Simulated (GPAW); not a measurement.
Runs of GPAW 26.7.0 on CdF2. The structure is cubic, space group Fm-3m (No. 225). Conventional cell: a = 5.388 Å, b = 5.388 Å, c = 5.388 Å, α = 90.00°, β = 90.00°, γ = 90.00°. Cd (site symmetry m-3m) is surrounded by 8 F at 2.33 Å. F (site symmetry -43m) is surrounded by 4 Cd at 2.33 Å. 

```csv
task,level,potentials or basis,cell,k mesh,cutoff (eV),smearing,optimizer,fmax,max steps,convergence,band path,gap on the mesh (eV),pressure (GPa),V0 of scaled cells (Å³/atom),relaxed volume (Å³/atom),B0 (GPa)
relaxation of cell and atoms,PBEsol,"PAW data sets generated in the run's folder for this functional, pw",relaxed,9 × 9 × 9,800,fermi-dirac 0.05 eV,BFGS,0.02 eV/Å,60,density=1e-05 forces=0.0001,-,3.00,0.1,-,12.78,-
equation of state,PBE,"GPAW PAW data sets (gpaw-data 1.2.1), pw",as given,9 × 9 × 9,800,fermi-dirac 0.05 eV,-,-,-,-,-,-,-,13.70,-,90
relaxation of cell and atoms,PBEsol+D3(BJ)+ATM,"PAW data sets generated in the run's folder for this functional, pw",relaxed,9 × 9 × 9,800,fermi-dirac 0.05 eV,BFGS,0.02 eV/Å,60,density=1e-05 forces=0.0001,-,3.04,0.1,-,12.61,-
equation of state,LDA,"the program's PAW data sets (release 1.2.1) made for this functional, pw",as given,9 × 9 × 9,800,fermi-dirac 0.05 eV,-,-,-,-,-,-,-,(b),-,130
band structure,r2SCAN,"GPAW PAW data sets (gpaw-data 1.2.1), pw",as given,9 × 9 × 9,800,fermi-dirac 0.05 eV,-,-,-,-,"GXWKGLUWLK,UX",3.79,-1.8,-,-,-
band structure,LDA,"the program's PAW data sets (release 1.2.1) made for this functional, pw",as given,9 × 9 × 9,800,fermi-dirac 0.05 eV,-,-,-,-,"GXWKGLUWLK,UX",2.80,-7.6,-,-,-
dielectric tensor,LDA,"the program's PAW data sets (release 1.2.1) made for this functional, pw",as given,7 × 7 × 7,600,fermi-dirac 0.001 eV,-,-,-,-,-,2.83,-,-,-,-
band structure,PBEsol,"PAW data sets generated in the run's folder for this functional, pw",as given,9 × 9 × 9,800,fermi-dirac 0.05 eV,-,-,-,-,"GXWKGLUWLK,UX",(a),-2.1,-,-,-
```

Alike in all rows: no spin polarisation.

Problem. Estimate the missing entries.

Solution. (a) 2.93; (b) 12.38.

Caveats: the real-space grid changes only in steps as the cell moves (some runs); an odd mesh through Γ misses points on the zone boundary, where band edges often lie (some runs); the PAW data sets were made with another functional, which shifts forces and pressure a little (some runs); the long-wavelength limit can be off by several per cent where d states take part (some runs).

A k mesh can miss the band edges, and the runs leave out spin-orbit coupling on Cd.

Not every run made on this cell is shown here.

Cost: 8 timed runs behind this (inputs of 3 atoms) took 40 s to 18 min of wall time each (median 1.9 min), on one thread of various Arm Neoverse and Intel Xeon processors. For example: PBEsol cell relaxation, 40 s; LDA band structure, 59 s; PBEsol band structure, 63 s; r2SCAN band structure, 2.7 min; LDA equation of state, 2.8 min; PBE equation of state, 3.8 min. The times give a sense of scale, and aren't a controlled comparison. The hosts were shared with other jobs, which can slow a run.
